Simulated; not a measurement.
**SnP3: one candidate structure**

Aim: relax SnP3 from this start, A15 type (Pm-3n, No. 223), and see where it ends.

Computed with an electronic-structure code (DFT PBE, scalar-relativistic, plane waves, PAW, unless a step's input says otherwise).

## Step 1: The structure to begin with

Symmetry: Pm-3n, No. 223, cubic system. Conventional cell: a = 5.522 Å, b = 5.522 Å, c = 5.522 Å, α = 90.00°, β = 90.00°, γ = 90.00°. Around Sn (site symmetry m-3) lie 12 P at 3.09 Å. Around P (site symmetry -4m2) lie 2 P at 2.76 Å and 4 Sn at 3.09 Å.

As a file:

```cif
data_structure
_symmetry_space_group_name_H-M 'P 1'
_symmetry_Int_Tables_number 1
_cell_length_a 5.5218
_cell_length_b 5.5218
_cell_length_c 5.5218
_cell_angle_alpha 90.000
_cell_angle_beta 90.000
_cell_angle_gamma 90.000
_cell_volume 168.36
loop_
_atom_site_label
_atom_site_type_symbol
_atom_site_fract_x
_atom_site_fract_y
_atom_site_fract_z
_atom_site_occupancy
Sn1 Sn 0.00000 0.00000 0.00000 1
Sn2 Sn 0.50000 0.50000 0.50000 1
P1 P 0.00000 0.50000 0.25000 1
P2 P 0.00000 0.50000 0.75000 1
P3 P 0.25000 0.00000 0.50000 1
P4 P 0.75000 0.00000 0.50000 1
P5 P 0.50000 0.75000 0.00000 1
P6 P 0.50000 0.25000 0.00000 1
```

This is candidate A: A15 type (Pm-3n, No. 223).

## Step 2: Probe: one point at the start (candidate A)

input.yaml

```yaml
crystal:
  lattice:
    - [5.5218312498, 0.0, 0.0]
    - [0.0, 5.5218312498, 0.0]
    - [0.0, 0.0, 5.5218312498]
  atoms:
    - { symbol: Sn, position: [0.0, 0.0, 0.0] }
    - { symbol: Sn, position: [0.5, 0.5, 0.5] }
    - { symbol: P, position: [0.0, 0.5, 0.25] }
    - { symbol: P, position: [0.0, 0.5, 0.75] }
    - { symbol: P, position: [0.25, 0.0, 0.5] }
    - { symbol: P, position: [0.75, 0.0, 0.5] }
    - { symbol: P, position: [0.5, 0.75, 0.0] }
    - { symbol: P, position: [0.5, 0.25, 0.0] }
basis:
  ecutwfc: 420
kpoints:
  mp_grid: { grid: [4, 4, 4] }
hamiltonian:
  xc: pbe
scf:
  occupations: { method: gaussian, width: 0.1 }
  lower_state_search: "off"
output:
  forces: true
  stress: true
  eigenvalues: true
```

The program printed, shortened:

```text
Warning: RAYON_NUM_THREADS=1 ignored (pool sized by the plan → 1); use --threads N
[...]
Pseudopotentials: kind: paw
Pseudopotential: Sn, paw, valence charge 14, recommended cutoff 420 eV (normal), Sn.paw
Pseudopotential: P, paw, valence charge 5, recommended cutoff 420 eV (normal), P.paw
Functional definition: PBE
[...]
Crystal: 8 atoms, lattice volume = 168.364 Å³
Basis set: ecut = 420 eV, 3287 PW (Γ), exchange–correlation on 80×80×80 points (8 copies of the dense FFT grid, shifted against one another)
Bands: 37, of which v1, the nominal top of the filled ones, is band 29 counted from 1 (28 counted from 0)
Symmetry: 48 space group operations
Space group: Pm-3n (ITA 223), of the structure as read, at distance tolerance 5.5e-5 Å
k-points: 10 of 64
[...]
SCF iter   1: F=—  HF=-16576.016520 eV  |F-HF|=—  |Δ(HF+E_count)|=         —  Δρ=2.38e-3  dr2=9.06e-3  ethr=1.77e-3  ⟨swp⟩=7.6  Hψ=1807  notcnv=0
[...]
SCF iter   7: F=-16576.012960 eV  HF=-16576.012960 eV  |F-HF|=5.97e-8  |Δ(HF+E_count)|=   4.45e-7  Δρ=5.56e-6  dr2=4.61e-8  ethr=1.72e-10  ⟨swp⟩=9.6  Hψ=1966  notcnv=0
[...]
SCF converged after 7 iterations
Free energy (F): -16576.012960 eV
[...]
E sigma→0 (E₀):  -16575.989465 eV
Entropy (-TS):   -0.046990 eV (-5.874 meV/atom)
Fermi energy:    8.266986 eV
[...]
--- Forces (eV/Å), atoms counted from 1 ---
  atom   1  Sn     0.00000000     0.00000000     0.00000000
  atom   2  Sn     0.00000000    -0.00000000     0.00000000
  atom   3  P      0.00000000     0.00000000    -0.00000000
  atom   4  P      0.00000000     0.00000000    -0.00000000
  atom   5  P      0.00000000     0.00000000     0.00000000
  atom   6  P      0.00000000    -0.00000000     0.00000000
  atom   7  P     -0.00000000     0.00000000     0.00000000
  atom   8  P      0.00000000    -0.00000000     0.00000000
[...]
--- Stress (GPa, compression-positive) ---
       -8.244269       0.000000       0.000000
        0.000000      -8.244269       0.000000
        0.000000       0.000000      -8.244269
  P = ⅓ Tr σ = -8.2443 GPa (-82.443 kbar)
--- Band table (eV; the first three rows and the last of 10) ---
[...]
```

Run time: 3.6 s. Hardware: 1 thread of an x86-64 CPU, shared host; peak memory 0.46 GiB.

From the probe: pressure -8.2 GPa, largest force 0.00 eV/Å, gap on this mesh none (metal). With stress or forces this large, a rough relaxation on a coarse mesh goes ahead of the careful one.

## Step 3: Coarse relaxation (candidate A)

Changes to input.yaml since step 2:

```diff
@@ -27 +27,6 @@
   eigenvalues: true
+relax:
+  adjacent_minimum: "off"
+  f_tol: 0.04
+  max_steps: 70
+  cell: { stress_tol: 0.4 }
```

The program printed, shortened:

```text
Warning: RAYON_NUM_THREADS=1 ignored (pool sized by the plan → 1); use --threads N
[...]
[... 4 set-up lines as earlier in the session ...]
[...]
Crystal: 8 atoms, lattice volume = 168.364 Å³
Basis set: ecut = 420 eV, 3287 PW (Γ), exchange–correlation on 80×80×80 points (8 copies of the dense FFT grid, shifted against one another)
Bands: 37, of which v1, the nominal top of the filled ones, is band 29 counted from 1 (28 counted from 0)
[... 2 set-up lines as earlier in the session ...]
k-points: 10 of 64
[...]
SCF iter   1: F=—  HF=-16576.016522 eV  |F-HF|=—  |Δ(HF+E_count)|=         —  Δρ=2.38e-3  dr2=9.06e-3  ethr=1.77e-3  ⟨swp⟩=7.6  Hψ=1807  notcnv=0
[...]
--- Relaxed structure (2 steps of the walk, 2 accepted, 1 SCFs on fresh bases) ---
  F+E_penalty+E_count = -16576.68658627 eV   max|allowed force component| = 1.919e-16 eV/Å   (the final SCF, on the basis selected at the relaxed cell)
  cell:  # Å, volume = 144.9217 Å³
    - [5.252641976372249, 9.62964972193618e-34, -2.0543252740130515e-33]
    - [9.62964972193618e-34, 5.25264197637225, 5.135813185032629e-34]
    - [-2.0543252740130515e-33, 5.135813185032629e-34, 5.252641976372249]
  atoms:
    - { symbol: Sn, position: [4.2508128436684115e-35, -1.0172885437838936e-35, -1.4532693482627047e-36] }
    - { symbol: Sn, position: [0.5, 0.5, 0.5] }
    - { symbol: P, position: [1.3442741471430016e-35, 0.5, 0.25] }
    - { symbol: P, position: [-1.2716106797298666e-35, 0.5, 0.7499999999999999] }
    - { symbol: P, position: [0.25, -1.3806058808495696e-34, 0.5] }
    - { symbol: P, position: [0.7499999999999999, -4.5051349796143866e-35, 0.5] }
    - { symbol: P, position: [0.5, 0.7499999999999999, -1.4532693482627426e-36] }
    - { symbol: P, position: [0.5, 0.25, -1.4532693482627212e-36] }
```

Wall time 13 s (1 thread of an x86-64 CPU, shared host); peak memory 0.49 GiB.

Step by step:

```csv
step,energy from step 1 (eV/cell),largest force component (eV/Å),pressure (GPa),volume (Å³)
1,0.0000,0.0000,-8.24,168.36
2,-0.6771,0.0000,0.39,144.92
3,-0.6736,0.0000,0.37,144.92
```

Step 1 is the start. Step 3 repeats the geometry before it on a plane-wave basis chosen anew for that cell, so its energy need not be comparable with the rows above.

|  | before | after | change |
| --- | --- | --- | --- |
| a (Å) | 5.522 | 5.253 | -4.9 % |
| b (Å) | 5.522 | 5.253 | -4.9 % |
| c (Å) | 5.522 | 5.253 | -4.9 % |
| volume (Å³/atom) | 21.05 | 18.12 | -13.9 % |
| shortest distance (Å) | 2.761 | 2.626 | -4.9 % |
| space group (0.01 Å) | Pm-3n | Pm-3n | same |

Forces and stress were held to the start's 48 operations: a distortion of lower symmetry was not tested.

## Step 4: Relaxing cell and atoms (candidate A)

Changes to input.yaml since step 3:

```diff
@@ -2,5 +2,5 @@
   lattice:
-    - [5.5218312498, 0.0, 0.0]
-    - [0.0, 5.5218312498, 0.0]
-    - [0.0, 0.0, 5.5218312498]
+    - [5.2526419764, 0.0, 0.0]
+    - [0.0, 5.2526419764, 0.0]
+    - [0.0, 0.0, 5.2526419764]
   atoms:
@@ -17,3 +17,3 @@
 kpoints:
-  mp_grid: { grid: [4, 4, 4] }
+  mp_grid: { grid: [8, 8, 8] }
 hamiltonian:
@@ -22,3 +22,2 @@
   occupations: { method: gaussian, width: 0.1 }
-  lower_state_search: "off"
 output:
@@ -29,4 +28,4 @@
   adjacent_minimum: "off"
-  f_tol: 0.04
-  max_steps: 70
-  cell: { stress_tol: 0.4 }
+  f_tol: 0.01
+  max_steps: 80
+  cell: { stress_tol: 0.05 }
```

The program printed, shortened:

```text
Warning: RAYON_NUM_THREADS=1 ignored (pool sized by the plan → 1); use --threads N
[...]
[... 4 set-up lines as earlier in the session ...]
[...]
Crystal: 8 atoms, lattice volume = 144.922 Å³
Basis set: ecut = 420 eV, 2897 PW (Γ), exchange–correlation on 72×72×72 points (8 copies of the dense FFT grid, shifted against one another)
Bands: 37, of which v1, the nominal top of the filled ones, is band 29 counted from 1 (28 counted from 0)
[... 1 set-up line as earlier in the session ...]
Space group: Pm-3n (ITA 223), of the structure as read, at distance tolerance 5.3e-5 Å
k-points: 35 of 512
[...]
SCF iter   1: F=—  HF=-16576.552537 eV  |F-HF|=—  |Δ(HF+E_count)|=         —  Δρ=1.99e-3  dr2=5.71e-3  ethr=1.77e-3  ⟨swp⟩=8.1  Hψ=6512  notcnv=0
[...]
--- Band table (eV; the first three rows and the last of 35) ---
[...]
--- Relaxed structure (3 steps of the walk, 3 accepted, 1 SCFs on fresh bases) ---
  F+E_penalty+E_count = -16576.55173540 eV   max|allowed force component| = 3.429e-16 eV/Å   (the final SCF, on the basis selected at the relaxed cell)
  cell:  # Å, volume = 145.6562 Å³
    - [5.261501360719719, -7.147005652999508e-35, 0.0]
    - [1.211229379087285e-34, 5.261501360719719, 0.0]
    - [-3.209883240645393e-35, 0.0, 5.261501360719719]
  atoms:
    - { symbol: Sn, position: [-5.666986584686982e-35, -9.071893067304038e-35, 1.021680816447358e-35] }
    - { symbol: Sn, position: [0.5, 0.5, 0.5] }
    - { symbol: P, position: [-1.2747139158478724e-35, 0.5, 0.25] }
    - { symbol: P, position: [-1.1777974645680524e-34, 0.5, 0.7499999999999999] }
    - { symbol: P, position: [0.25, 1.1705466340074008e-34, 0.5] }
    - { symbol: P, position: [0.7499999999999999, 3.920491261454496e-34, 0.5] }
    - { symbol: P, position: [0.5, 0.7499999999999999, 2.625815182458163e-35] }
    - { symbol: P, position: [0.5, 0.25, 4.105820103480037e-36] }
```

Wall time 37 s (1 thread of an x86-64 CPU, shared host); peak memory 0.54 GiB.

Step by step:

```csv
step,energy from step 1 (eV/cell),largest force component (eV/Å),pressure (GPa),volume (Å³)
1,0.0000,0.0000,0.39,144.92
2,-0.0001,0.0000,-0.27,146.18
3,-0.0007,0.0000,0.00,145.66
4,-0.0009,0.0000,0.00,145.66
```

Step 1 is the start. Step 4 repeats the geometry before it on a plane-wave basis chosen anew for that cell, so its energy need not be comparable with the rows above.

|  | before | after | change |
| --- | --- | --- | --- |
| a (Å) | 5.253 | 5.262 | +0.2 % |
| b (Å) | 5.253 | 5.262 | +0.2 % |
| c (Å) | 5.253 | 5.262 | +0.2 % |
| volume (Å³/atom) | 18.12 | 18.21 | +0.5 % |
| shortest distance (Å) | 2.626 | 2.631 | +0.2 % |
| space group (0.01 Å) | Pm-3n | Pm-3n | same |

Forces and stress were held to the start's 48 operations: a distortion of lower symmetry was not tested.

## Step 5: Results

Formation energies count from the elements, computed with the same settings in runs not shown here.

Rows marked E are candidates relaxed earlier by the same steps.

| candidate | start | space group at the end | atoms | volume (Å³/atom) | energy above the lowest (meV/atom) | gap on the mesh (eV) | formation energy (eV/atom) |
| --- | --- | --- | --- | --- | --- | --- | --- |
| E1 | structure reported for this formula (R-3m, No. 166) | R-3m | 8 | 21.65 | 0.0 | 0.00 | -0.039 |
| E3 | LaBr3 type (P6_3/m, No. 176) | P6_3/mmc | 8 | 19.14 | 328.0 | 0.00 | +0.289 |
| A | A15 type (Pm-3n, No. 223) | Pm-3n | 8 | 18.21 | 780.9 | 0.00 | +0.742 |
| E2 | ReO3 type (Pm-3m, No. 221) | Pm-3m | 4 | 34.07 | 1563.9 | 0.00 | +1.525 |

E1 (R-3m) is lowest, 328 meV/atom under E3. Other structures, not tried here, may lie lower. With -0.04 eV/atom the lowest lies under the elements, which doesn't yet make it stable against other compounds of them.
